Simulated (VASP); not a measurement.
TlBr in VASP 6.6.1, single-point calculation

INCAR

```
GGA = PE
LREAL = .FALSE.
ISPIN = 2
IMIX = 1
PREC = Accurate
AMIX = 0.1
ISMEAR = -1
IBRION = -1
SIGMA = 0.02
LCHARG = .FALSE.
NELM = 65
MAGMOM = 1 -1
LWAVE = .FALSE.
NBANDS = 17
NSW = 0
EDIFF = 1E-7
ENCUT = 520
ISIF = 2
LASPH = .TRUE.
```

KPOINTS

```
KPOINTS created by Atomic Simulation Environment
0
Gamma
6 6 6
0 0 0
```

POSCAR

```
Tl Br
 1.0000000000000000
     0.0000000000000000    3.3683841599000002    3.3683841599000002
     3.3683841599000002    0.0000000000000000    3.3683841599000002
     3.3683841599000002    3.3683841599000002    0.0000000000000000
 Tl  Br
   1   1
Cartesian
  0.0000000000000000  0.0000000000000000  0.0000000000000000
  3.3683841599000002  3.3683841599000002  3.3683841599000002
```

The recommended PBE PAW datasets give the neutral cell 20 valence electrons.

Command

```
mpirun -np 1 vasp_std
```

OSZICAR

```
N       E                     dE             d eps       ncg     rms          rms(c)
DAV:   1     0.956917175734E+02    0.95692E+02   -0.92998E+03  1104   0.987E+02
DAV:   2    -0.126499456927E+01   -0.96957E+02   -0.94314E+02  1367   0.214E+02
DAV:   3    -0.556602003657E+01   -0.43010E+01   -0.42892E+01  1261   0.386E+01
DAV:   4    -0.559827614166E+01   -0.32256E-01   -0.32253E-01  1438   0.386E+00
DAV:   5    -0.559857778388E+01   -0.30164E-03   -0.30164E-03  1353   0.373E-01    0.553E+00
DAV:   6    -0.564217259248E+01   -0.43595E-01   -0.34644E-02  1306   0.877E-01    0.411E+00
DAV:   7    -0.565535614583E+01   -0.13184E-01   -0.29484E-02  1218   0.714E-01    0.314E+00
DAV:   8    -0.565604582202E+01   -0.68968E-03   -0.17719E-02  1241   0.550E-01    0.248E+00
DAV:   9    -0.565217851173E+01    0.38673E-02   -0.11749E-02  1241   0.441E-01    0.201E+00
DAV:  10    -0.564736927346E+01    0.48092E-02   -0.81825E-03  1226   0.361E-01    0.169E+00
...
DAV:  57    -0.563533427885E+01   -0.29125E-05   -0.16548E-07  1159   0.231E-03    0.127E-02
DAV:  58    -0.563533679177E+01   -0.25129E-05   -0.14241E-07  1125   0.214E-03    0.116E-02
DAV:  59    -0.563533895908E+01   -0.21673E-05   -0.12242E-07  1129   0.198E-03    0.105E-02
DAV:  60    -0.563534082772E+01   -0.18686E-05   -0.10529E-07  1029   0.185E-03    0.963E-03
DAV:  61    -0.563534243834E+01   -0.16106E-05   -0.92671E-08  1043   0.177E-03    0.879E-03
DAV:  62    -0.563534382626E+01   -0.13879E-05   -0.78613E-08   949   0.163E-03    0.803E-03
DAV:  63    -0.563534502178E+01   -0.11955E-05   -0.67867E-08   963   0.153E-03    0.734E-03
DAV:  64    -0.563534605133E+01   -0.10296E-05   -0.58679E-08   897   0.143E-03    0.672E-03
DAV:  65    -0.563534693760E+01   -0.88627E-06   -0.50550E-08   920   0.134E-03
   1 F= -.56353469E+01 E0= -.56353469E+01  d E =-.346132E-11  mag=     0.0000
```

Standard output (part)

```
POSCAR found type information on POSCAR TlBr
 POSCAR found :  2 types and       2 ions
 LDA part: xc-table for (Slater+PW92), standard interpolation
 POSCAR, INCAR and KPOINTS ok, starting setup
 WAVECAR not read
 entering main loop
|     The electronic self-consistency was not achieved in the given           |
|     number of steps (NELM). The forces and other quantities evaluated       |
|     might not be reliable so examine the results carefully. If you find     |
|     spurious results, we suggest increasing NELM, if you were close to      |
|     convergence or switching to a different ALGO or adjusting the           |
|     density mixing parameters otherwise.                                    |
```

It didn't converge.

The run took about 2.7 min on one core of a shared host (Intel Xeon Platinum 8488C) and held 0.24 GiB at most.
